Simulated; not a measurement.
Crystal: CrN.

```
Cr N
1.0
     2.93230    0.00000    0.00000
     0.00000    2.93230    0.00000
     0.00000    0.00000    4.13465
Cr N
2 2
Direct
  0.50000 0.00000 0.26988
  0.00000 0.50000 0.73012
  0.00000 0.50000 0.23500
  0.50000 0.00000 0.76501
```

The cell is a database's computed one.

Base run:

- Program: an electronic-structure code
- Functional: PBEsol
- Potentials or basis: built-in PAW
- Cutoff: 420 eV (not typed: the program's choice for these potentials)
- k mesh: 8 × 8 × 6
- Occupations: fermi-dirac, width 0.05 eV
- Spin: collinear spin, ferromagnetic start
- Starting moments: [1.5, 1.5, 0.0, 0.0] μB
- Fixed moment: 3 μB

Its results: pressure -23.6 GPa; site moments Cr +1.36; N -0.07 μB; largest force 0.379 eV/Å.

Q: After a change of settings the same cell gave: pressure 112.6 GPa; site moments Cr +3.44; N +1.36 μB; largest force 1.144 eV/Å. Which change was it?
A. fixed moment from 3 μB to 12 μB; moments at the start from [1.5, 1.5, 0.0, 0.0] to [6.0, 6.0, 0.0, 0.0]
B. fixed moment from 3 μB to 4.5 μB; moments at the start from [1.5, 1.5, 0.0, 0.0] to [2.25, 2.25, 0.0, 0.0]
C. fixed moment from 3 μB to 1.5 μB; moments at the start from [1.5, 1.5, 0.0, 0.0] to [0.75, 0.75, 0.0, 0.0]
D. fixed moment from 3 μB to 7.5 μB; moments at the start from [1.5, 1.5, 0.0, 0.0] to [3.75, 3.75, 0.0, 0.0]

A: A.

Caveats: the total moment is fixed, so each spin has its own Fermi level; only a ferromagnetic start was run, and an antiferromagnetic order may lie lower in energy; the PAW data sets come from PBE, with cores solved anew for the run's functional, which leaves a small shift of forces and pressure; the thresholds are loose for stress; the pressure on the cell as given is tens of GPa (some runs); forces of over 1 eV/Å show positions far from the minimum, so gaps and moduli don't describe the material at rest (some runs).

Timing: 7 timed runs behind this (PBEsol single point; inputs of 4 atoms) took 3.2 to 4.8 s of wall time each (median 3.6 s), on 2 threads of Intel Xeon Platinum 8259CL (Skylake/Cascade Lake). Launch command: `dft run input.yaml --threads 2 --pin off --max-ram 5632MiB --backend cpu --events-out ev --progress --plain --runs-dir out`. The hosts were shared, so the times are rough. The program was a development build.
